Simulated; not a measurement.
# LiPd: further runs on the relaxed cell

One table from this session's results is given with a row withheld; the runs are named, their logs left out.

Method: DFT PBE, scalar-relativistic, plane waves, PAW.

## Starting point

The structure is hexagonal, space group P-6m2 (No. 187). The conventional cell has a = 2.798 Å, b = 2.798 Å, c = 4.162 Å, α = 90.00°, β = 90.00°, γ = 120.00°. Li (site symmetry -6m2) is surrounded by 6 Pd at 2.63 Å and 6 Li at 2.80 Å. Pd (site symmetry -6m2) has 6 Li at 2.63 Å and 6 Pd at 2.80 Å as nearest neighbours.

Coordinates:

```
CELL_PARAMETERS angstrom
2.79823 0.00000 0.00000
-1.39912 2.42334 0.00000
0.00000 0.00000 4.16215
ATOMIC_POSITIONS crystal
Li 0.00000 0.00000 0.00000
Pd 0.33333 0.66667 0.50000
```

It is the result of an earlier relaxation at this level (volume 14.11 Å³/atom; gap on the mesh: none (metal)).

Set-up of the first run:

input.yaml

```yaml
crystal:
  lattice:
    - [2.7982320992, 0.0, 0.0]
    - [-1.3991160496, 2.4233400836, 0.0]
    - [0.0, 0.0, 4.1621478722]
  atoms:
    - { symbol: Li, position: [0.0, 0.0, 0.0] }
    - { symbol: Pd, position: [0.3333333333, 0.6666666667, 0.5] }
basis:
  ecutwfc: 420
kpoints:
  mp_grid: { grid: [18, 18, 10] }
hamiltonian:
  xc: pbesol
scf:
  occupations: { method: gaussian, width: 0.1 }
output:
  forces: true
  stress: true
  eigenvalues: true
relax:
  adjacent_minimum: "off"
  f_tol: 0.005
  max_steps: 50
  cell: { stress_tol: 0.05 }
```

Run with:

```bash
> dft run input.yaml --threads 1 --pin off --max-ram 2560MiB --backend cpu --events-out ev --progress --plain --runs-dir out
```

Among the steps run: Relaxing with PBEsol; The cell under LDA; The cell under PBE+D3(BJ).

One table of the session follows, with a row left open; its other results are not shown here.

It belongs to the step «One structure, several functionals». 

| functional | a (Å) | b (Å) | c (Å) | volume (Å³/atom) |
| --- | --- | --- | --- | --- |
| PBE | 2.798 | 2.798 | 4.162 | 14.11 |
| PBEsol | 2.743 | 2.743 | 4.144 | 13.50 |
| LDA | ? | ? | ? | ? |
| PBE+D3(BJ) | 2.752 | 2.752 | 4.032 | 13.22 |

Q: Estimate the row for LDA from the others.

The run gave: a (Å): 2.711; b (Å): 2.711; c (Å): 4.070; volume (Å³/atom): 12.95. In the column «a (Å)» it is the lowest.

Wall-clock times with 2 atoms in the input, where recorded: PBE cell relaxation, 33 s; PBEsol cell relaxation, 50 s; PBE+D3(BJ) cell relaxation, 51 s; LDA cell relaxation, 60 s; PBE single point with spin-orbit coupling, 65 s. They ran on one thread of Intel Xeon Platinum 8488C (Sapphire Rapids), where recorded. Each time covers all that its run computed. Some hosts were shared, and the program was a development build.
